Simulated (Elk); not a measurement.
**Se in Elk: tuning mixer**

The system is Se.

```xyz
3
Lattice="4.3552 0.0000 0.0000 -2.1776 3.7717 0.0000 0.0000 0.0000 4.9494" Properties=species:S:1:pos:R:3 pbc="T T T"
Se    1.7050    2.9532    2.4747
Se   -0.4725    0.8185    4.1245
Se    0.9451    0.0000    0.8249
```

| Quantity | Value |
| --- | --- |
| Program | Elk 11.2.3 (patched build) |
| Task | tuning run |
| Functional | PBE |
| Potentials or basis | APW+lo |
| rgkmax | 8 |
| k mesh | 7 × 7 × 6 |
| Occupations | fermi-dirac, width 0.05 eV |
| Spin | no spin polarisation |

These are the settings of the first run; the series varies mixer, with any setting tied to it.

Hardware: 16 threads of Arm Neoverse N1.

```tsv
mixer	energy less the last converged row (meV/atom)	SCF cycles	wall time (s)	peak memory (GiB)
Broyden	-0.01	16	45	0.63
Broyden, history 3	-0.01	15	43	0.63
Broyden, history 10	-0.01	17	48	0.64
adaptive linear	-0.01	22	61	0.62
adaptive linear, beta0 0.2	-0.01	15	43	0.62
linear 0.1	not converged	-	-	-
linear 0.3	-0.09	38	100	0.62
Broyden on the density	0.00	16	45	0.64
```

Fastest here: adaptive linear, beta0 0.2 (43 s), level within noise with Broyden, Broyden, history 3, Broyden, history 10, Broyden on the density; slowest of those that converged: linear 0.3 (100 s). These are single runs, one after another on one machine, so differences under about a fifth mean little.

Caveat: some core charge leaks from the spheres.
